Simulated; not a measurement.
# GeSe (Fm-3m): convergence with k mesh

Aim: find how far k mesh must go before the results for GeSe settle, at r2SCAN. This setting moves, with any that are tied to it; all else stays.

All numbers are computed with an electronic-structure code; they aren't measurements. Logs are shortened: lines on timing, memory, paths and dates and some standing lists are left out, and cuts for length are marked.

## Step 1: The structure

Symmetry: Fm-3m, No. 225, cubic system. The conventional cell has a = 5.617 Å, b = 5.617 Å, c = 5.617 Å, α = 90.00°, β = 90.00°, γ = 90.00°. Se (site symmetry m-3m) has 6 Ge at 2.81 Å as nearest neighbours. Around Ge (site symmetry m-3m) lie 6 Se at 2.81 Å.

Measurements of this composition are mostly on another form, of space group No. 62.

## Step 2: With k mesh 3 × 3 × 3

Contents of input.yaml:

```yaml
crystal:
  lattice:
    - [0.0, 2.8084536552, 2.8084536552]
    - [2.8084536552, 0.0, 2.8084536552]
    - [2.8084536552, 2.8084536552, 0.0]
  atoms:
    - { symbol: Se, position: [0.5, 0.5, 0.5] }
    - { symbol: Ge, position: [0.0, 0.0, 0.0] }
hamiltonian:
  xc: r2scan
  pseudopotentials: { kind: paw, level: accurate }
kpoints:
  mp_grid: { grid: [3, 3, 3] }
scf:
  occupations: { method: fermi_dirac, width: 0.1 }
output:
  forces: true
  stress: true
  eigenvalues: true
```

Potentials or basis: built-in PAW earlier set.

Command:

```console
$ dft run input.yaml --threads 2 --pin off --max-ram 5632MiB --backend cpu --events-out ev --progress --plain --runs-dir out
```

It took 2.4 s on 2 threads of Arm Neoverse N1, shared host; peak memory 0.45 GiB.

Results:

* Free energy: -9781.3332 eV
* Pressure: 0.1 GPa

## Step 3: With k mesh 4 × 4 × 4

input.yaml, as its differences from that of step 2:

```diff
@@ -12,3 +12,3 @@
 kpoints:
-  mp_grid: { grid: [3, 3, 3] }
+  mp_grid: { grid: [4, 4, 4] }
 scf:
```

Potentials or basis: built-in PAW earlier set.

Command:

```console
$ dft run input.yaml --threads 2 --pin off --max-ram 5632MiB --backend cpu --events-out ev --progress --plain --runs-dir out
```

It took 3 s on 2 threads of Arm Neoverse N1, shared host; peak memory 0.46 GiB.

What came out:

```
Free energy : -9781.2242 eV
Pressure    : -0.4 GPa
```

## Step 4: With k mesh 5 × 5 × 5

input.yaml, as its differences from that of step 3:

```diff
@@ -12,3 +12,3 @@
 kpoints:
-  mp_grid: { grid: [4, 4, 4] }
+  mp_grid: { grid: [5, 5, 5] }
 scf:
```

Command:

```console
$ dft run input.yaml --threads 2 --pin off --max-ram 5632MiB --backend cpu --events-out ev --progress --plain --runs-dir out
```

Run time: 3.7 s. Hardware: 2 threads of Arm Neoverse N1, shared host; peak memory 0.47 GiB.

What came out:

| Property | Result |
| --- | --- |
| Free energy | -9781.2276 eV |
| Pressure | 0.2 GPa |

## Step 5: With k mesh 6 × 6 × 6

input.yaml, as its differences from that of step 4:

```diff
@@ -12,3 +12,3 @@
 kpoints:
-  mp_grid: { grid: [5, 5, 5] }
+  mp_grid: { grid: [6, 6, 6] }
 scf:
```

Command:

```console
$ dft run input.yaml --threads 2 --pin off --max-ram 5632MiB --backend cpu --events-out ev --progress --plain --runs-dir out
```

Run time: 4.1 s. Hardware: 2 threads of Arm Neoverse N1, shared host; peak memory 0.49 GiB.

What came out:

```yaml
Free_energy: -9781.2281 eV
Pressure: 0.1 GPa
Band_gap_on_the_k_mesh: none (metal or under the smearing width)
```

## Step 6: With k mesh 7 × 7 × 7

input.yaml, as its differences from that of step 5:

```diff
@@ -12,3 +12,3 @@
 kpoints:
-  mp_grid: { grid: [6, 6, 6] }
+  mp_grid: { grid: [7, 7, 7] }
 scf:
```

Potentials or basis: built-in PAW earlier set.

Command:

```console
$ dft run input.yaml --threads 2 --pin off --max-ram 5632MiB --backend cpu --events-out ev --progress --plain --runs-dir out
```

Wall time 4.4 s (2 threads of Arm Neoverse N1, shared host); peak memory 0.49 GiB.

It converged, with:

```
Free energy : -9781.2289 eV
Pressure    : 0.0 GPa
```

## Step 7: With k mesh 9 × 9 × 9

input.yaml, as its differences from that of step 6:

```diff
@@ -12,3 +12,3 @@
 kpoints:
-  mp_grid: { grid: [7, 7, 7] }
+  mp_grid: { grid: [9, 9, 9] }
 scf:
```

Command:

```console
$ dft run input.yaml --threads 2 --pin off --max-ram 5632MiB --backend cpu --events-out ev --progress --plain --runs-dir out
```

Wall time 6.3 s (2 threads of Arm Neoverse N1, shared host); peak memory 0.52 GiB.

It converged, with:

| Property | Result |
| --- | --- |
| Free energy | -9781.2280 eV |
| Pressure | 0.1 GPa |

## Step 8: With k mesh 11 × 11 × 11

input.yaml, as its differences from that of step 7:

```diff
@@ -12,3 +12,3 @@
 kpoints:
-  mp_grid: { grid: [9, 9, 9] }
+  mp_grid: { grid: [11, 11, 11] }
 scf:
```

Command:

```console
$ dft run input.yaml --threads 2 --pin off --max-ram 5632MiB --backend cpu --events-out ev --progress --plain --runs-dir out
```

Wall time 9 s (2 threads of Arm Neoverse N1, shared host); peak memory 0.54 GiB.

The run converged. Its results:

* Free energy: -9781.2275 eV
* Pressure: 0.1 GPa

## Step 9: With k mesh 13 × 13 × 13

input.yaml, as its differences from that of step 8:

```diff
@@ -12,3 +12,3 @@
 kpoints:
-  mp_grid: { grid: [11, 11, 11] }
+  mp_grid: { grid: [13, 13, 13] }
 scf:
```

Potentials or basis: built-in PAW earlier set.

Command:

```console
$ dft run input.yaml --threads 2 --pin off --max-ram 5632MiB --backend cpu --events-out ev --progress --plain --runs-dir out
```

Log:

```text
Warning: RAYON_NUM_THREADS=2 ignored (pool sized by the plan → 2); use --threads N
Engine: dft, aarch64-unknown-linux-gnu
Pseudopotentials: kind: paw, level: accurate
Pseudopotential: Se, paw, valence charge 16, recommended cutoff 580 eV (normal), Se.paw#accurate
Pseudopotential: Ge, paw, valence charge 14, recommended cutoff 560 eV (normal), Ge.paw#accurate
Functional definition: r2SCAN
  parameter k0 = 0.174
  parameter k1 = 0.065
  parameter a1 = 4.9479
  exchange = r2scan_x(k0 = k0, k1 = k1, a1 = a1)
  correlation = r2scan_c
Crystal: 2 atoms, lattice volume = 44.303 Å³
Basis set: ecut = 580 eV, 1411 PW (Γ), exchange–correlation on 128×128×128 points (64 copies of the dense FFT grid, shifted against one another)
Bands: 19, of which v1, the nominal top of the filled ones, is band 15 counted from 1 (14 counted from 0)
Symmetry: 48 space group operations
Space group: Fm-3m (ITA 225), of the structure as read, at distance tolerance 3.5e-5 Å
k-points: 84 of 2197
Non-local potential: Se, projectors of the file, l = 0: 3, l = 1: 3, l = 2: 3, l = 3: 2, l = 4: 1
Non-local potential: Ge, projectors of the file, l = 0: 3, l = 1: 3, l = 2: 3, l = 3: 2, l = 4: 1
PAW form: soft (Blöchl's): semilocal exchange-correlation on the pseudo side does not see the compensation charge
PAW frozen core: Se, regenerated for the run's functional (the file was generated under x = pbe(κ = 0.804, μ = 0.2195149727645171), c = pbe(β = 0.06672455060314922))
PAW frozen core: Ge, regenerated for the run's functional (the file was generated under x = pbe(κ = 0.804, μ = 0.2195149727645171), c = pbe(β = 0.06672455060314922))
PAW one-centre angular grid: Se, 590 points (default); XC on 177 of its mesh's 1503 points in the sphere
PAW one-centre angular grid: Ge, 590 points (default); XC on 160 Gauss nodes
Initial density: superposition of atomic densities (chi_scale 0.1, normalization cell, long waves kept (reshape's long-wave potential 0.00 eV rms))
Initial wavefunctions: pseudopotential atomic-orbital guess
Functional: x = r2scan, c = r2scan; τ floored in thin density (d = 2e-4 eV/Å³)
iter 1 solved again at ethr=1.39e-3 eV; its pass at ethr=3.10e-3 eV (dr2=4.17e-1 eV) is discarded
SCF iter   1: F=—  HF=-9781.337224 eV  |F-HF|=—  |Δ(HF+E_count)|=         —  Δρ=3.33e-2  dr2=4.19e-1  dr2_τ=8.99e-4  ethr=1.39e-3  ⟨swp⟩=1.0  Hψ=8879  notcnv=0
preconditioner: auto → none  [insulator: Δε(μ)=0.439 eV  Ē_g=10.580 eV  σ=0.100 eV  W_gap=0.75  n_scr=14 (ndim 8)  ℏωp=17.6 eV  f_vac=0.000  D(μ)=0.05/eV (n_scr^D=0)  ε∞_Penn≈3.8]
SCF iter   2: F=—  HF=-9781.236399 eV  |F-HF|=—  |Δ(HF+E_count)|=   1.01e-1  Δρ=1.15e-2  dr2=6.33e-2  dr2_τ=1.26e-3  ethr=1.39e-3  ⟨swp⟩=2.1  Hψ=2780  notcnv=0
SCF iter   3: F=—  HF=-9781.226580 eV  |F-HF|=—  |Δ(HF+E_count)|=   9.82e-3  Δρ=6.20e-3  dr2=1.11e-2  dr2_τ=2.29e-4  ethr=2.11e-4  ⟨swp⟩=2.3  Hψ=3003  notcnv=0
SCF iter   4: F=—  HF=-9781.227505 eV  |F-HF|=—  |Δ(HF+E_count)|=   9.24e-4  Δρ=1.87e-3  dr2=1.09e-3  dr2_τ=1.64e-5  ethr=3.69e-5  ⟨swp⟩=2.0  Hψ=2880  notcnv=0
SCF iter   5: F=—  HF=-9781.227429 eV  |F-HF|=—  |Δ(HF+E_count)|=   7.53e-5  Δρ=2.54e-4  dr2=1.66e-5  dr2_τ=3.66e-7  ethr=3.62e-6  ⟨swp⟩=2.0  Hψ=2433  notcnv=0
SCF iter   6: F=—  HF=-9781.227442 eV  |F-HF|=—  |Δ(HF+E_count)|=   1.31e-5  Δρ=3.88e-5  dr2=4.68e-7  dr2_τ=5.37e-9  ethr=5.52e-8  ⟨swp⟩=2.0  Hψ=2856  notcnv=0
SCF iter   7: F=-9781.227442 eV  HF=-9781.227442 eV  |F-HF|=6.08e-9  |Δ(HF+E_count)|=   1.18e-7  Δρ=8.14e-6  dr2=1.42e-8  dr2_τ=1.58e-9  ethr=3.33e-10  ⟨swp⟩=5.0  Hψ=6674  notcnv=0
SCF 1 converged in 7 iterations: F = -9781.227442 eV  dr2 = 1.42e-8
SCF converged after 7 iterations
Free energy (F): -9781.227442 eV
Harris-Foulkes:  -9781.227442 eV  (|F-HF|=6.08e-9)
Internal energy: -9781.225796 eV  (E = F + TS)
E sigma→0 (E₀):  -9781.226619 eV
Entropy (-TS):   -0.001646 eV (-0.823 meV/atom)
Fermi energy:    9.585330 eV
--- Per-component energies (eV) ---
  E_band       = -532.079204
  E_kinetic    = 377.057221
  E_local      = -6103.857408  (includes V_loc(G=0)·N_el)
  E_nonlocal   = 1234.496881
  E_hartree    = 2209.465259
  E_xc         = -584.791254
  E_vxc        = -201.607944  (∫ρ·V_xc dr)
  E_paw        = -3628.596655  (= ΣΔE_a, less E_core_relax)
  E_vpaw       = -269.113950  (= ΣTr[D̂ρ^β], less what the cores' own moments, if any, meet on the grid)
  E_core_relax = -0.000998  (the energy of the cores' relaxation)
  E_aug_tail   = -0.000157  (compensation charges beyond the density's cutoff)
  E_vtau       = 12.014203  (kinetic-family band-sum trace: ∫τ·v_τ [+ j·A + Jᵃ·Aᵃ] dr)
  E_ewald      = -3282.155575
  E_core_change = -2.843111  (= ΣΔE_core)
  E_smearing   = -0.001646  (= −TS)
  E_closure    = 0.000000  (closes the sum)
  Σ components = -9781.227442   (vs F -9781.227442, Δ=0.00e0)
--- Forces (eV/Å), atoms counted from 1 ---
  atom   1  Se     0.00000000    -0.00000000     0.00000000
  atom   2  Ge    -0.00000000     0.00000000     0.00000000
  max |Σ_I F_I| component: 1.70e-28 eV/Å
--- Stress (GPa, compression-positive) ---
        0.079001      -0.000000       0.000000
        0.000000       0.079001      -0.000000
       -0.000000       0.000000       0.079001
  P = ⅓ Tr σ = 0.0790 GPa (0.790 kbar)
--- Band table (eV; the first three rows and the last of 84) ---
  k-point 0: bands = ["-39.5951", "-39.5951", "-39.5917", "-39.5917", "-39.5917", "-16.4810", "-16.4810", "-16.4767", "-16.4767", "-16.4767", "-6.2030", "3.8984", "6.8417", "6.8417", "6.8417", "13.6952", "13.6952", "13.6952", "15.8321"]
  k-point 1: bands = ["-39.5951", "-39.5951", "-39.5917", "-39.5917", "-39.5917", "-16.4812", "-16.4812", "-16.4766", "-16.4765", "-16.4765", "-6.1411", "3.5257", "6.8466", "6.8466", "7.1152", "13.3233", "13.3233", "13.3793", "15.8266"]
  k-point 2: bands = ["-39.5951", "-39.5951", "-39.5916", "-39.5916", "-39.5916", "-16.4816", "-16.4816", "-16.4765", "-16.4758", "-16.4758", "-5.9596", "2.6916", "6.8655", "6.8655", "7.6607", "12.5341", "12.5341", "12.6710", "15.9145"]
  k-point 83: bands = ["-39.5951", "-39.5949", "-39.5915", "-39.5914", "-39.5912", "-16.4894", "-16.4810", "-16.4750", "-16.4738", "-16.4695", "-4.2216", "0.6530", "3.6490", "3.7739", "8.2726", "10.6972", "15.0637", "15.3823", "16.7286"]
```

Run time: 13 s. Hardware: 2 threads of Arm Neoverse N1, shared host; peak memory 0.56 GiB.

Results:

```yaml
Free_energy: -9781.2274 eV
Pressure: 0.1 GPa
```

## Step 10: The series at a glance

```tsv
k mesh	energy less the tightest run, at zero smearing (meV/atom)	pressure (GPa)	SCF cycles	CPU time (s)	peak memory (GiB)
3 × 3 × 3	-53.25	0.14	7	4.5	0.45
4 × 4 × 4	6.10	-0.37	8	5.7	0.46
5 × 5 × 5	-0.11	0.17	7	6.5	0.47
6 × 6 × 6	0.75	0.11	8	7.8	0.49
7 × 7 × 7	-0.74	0.05	7	8.4	0.49
9 × 9 × 9	-0.26	0.08	7	12	0.52
11 × 11 × 11	0.00	0.08	7	18	0.54
13 × 13 × 13	0.00	0.08	7	25	0.56
```

Against the tightest run, the energy stays within 1 meV/atom from 5 × 5 × 5 on; the pressure stays within 0.1 GPa from 5 × 5 × 5 on. Meshes of other sizes hit other points, so gaps and Fermi surfaces needn't settle smoothly. The tightest run that finished is the yardstick and may itself not be fully converged.

Caveats: the PAW data sets come from PBE, with cores solved anew for the run's functional, which leaves a small shift of forces and pressure.
